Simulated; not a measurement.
BN: Fe on a B site

The calculation used an electronic-structure code, DFT PBE+D3(BJ), scalar-relativistic, plane waves, PAW. Run with 420 eV cutoff, 2×2×2 k-mesh, shifted by half a step, Gaussian smearing of 0.01 eV, collinear spin.

Host crystal, relaxed:

```xyz
2
Lattice="1.2531 0.7235 3.2949 -1.2531 0.7235 3.2949 0.0000 -1.4469 3.2949" Properties=species:S:1:pos:R:3 pbc="T T T"
B     0.0000    0.0000    9.8817
N     0.0000    0.0000    3.2890
```

Supercell of 32 atoms, rows in host cell vectors: -1 3 -1; -1 -1 3; 3 -1 -1. Atoms relax at the host's cell from a start displaced at random by 0.05 Å near the defect, so other minima may exist. The cell is small, so energies carry finite-size errors of tenths of an eV. The host's Kohn–Sham gap is 4.16 eV. Atoms are taken from and returned to the elements' standard states. Charged cells are corrected for image charges with the computed static dielectric tensor (mean 5.4) and aligned with the host's potential at far atoms (alignment terms reach 0.62 eV; the program doubts the alignment in some charges, where it is up to 0.62 eV). No band-filling term is added, and the Fermi level counts from the host's valence band top.

Defect: Fe on a B site at (0.000, 0.000, 0.000) of the host cell.

Task: What is the formation energy of the neutral defect?

Result: 5.63 eV.

Task: Does the neutral defect carry a moment, and how do its surroundings relax?

Result: It changes the cell's moment by 1.00 μB. The nearest neighbours before are 3 N at 1.45 Å; after relaxation the atoms near the site are 3 N at 1.81 Å; the largest move is 1.21 Å.

Task: Charges +1, 0, -1 were computed. Which is stable where in the gap?

Result: Among the charges computed the stable one is +1 at the valence band top, changing to 0 at 1.07 eV, changing to -1 at 3.53 eV. Levels between neighbouring charges: (+1/0) 1.07 eV, (0/-1) 3.53 eV.

Wall times with 32 atoms in the input, where recorded: PBE+D3(BJ) single point, 1.3 s on 4 threads of Intel Xeon Platinum 8259CL (Skylake/Cascade Lake); PBE+D3(BJ) relaxation (3 runs), 5.4 to 8 min each on 4 threads of Arm Neoverse V1. Launch command: `dft run input.yaml --threads 4 --pin off --max-ram 10240MiB --backend cpu --events-out ev --progress --plain --runs-dir out`. This isn't a like-for-like benchmark. The machines were shared with other jobs. The program was a development build.
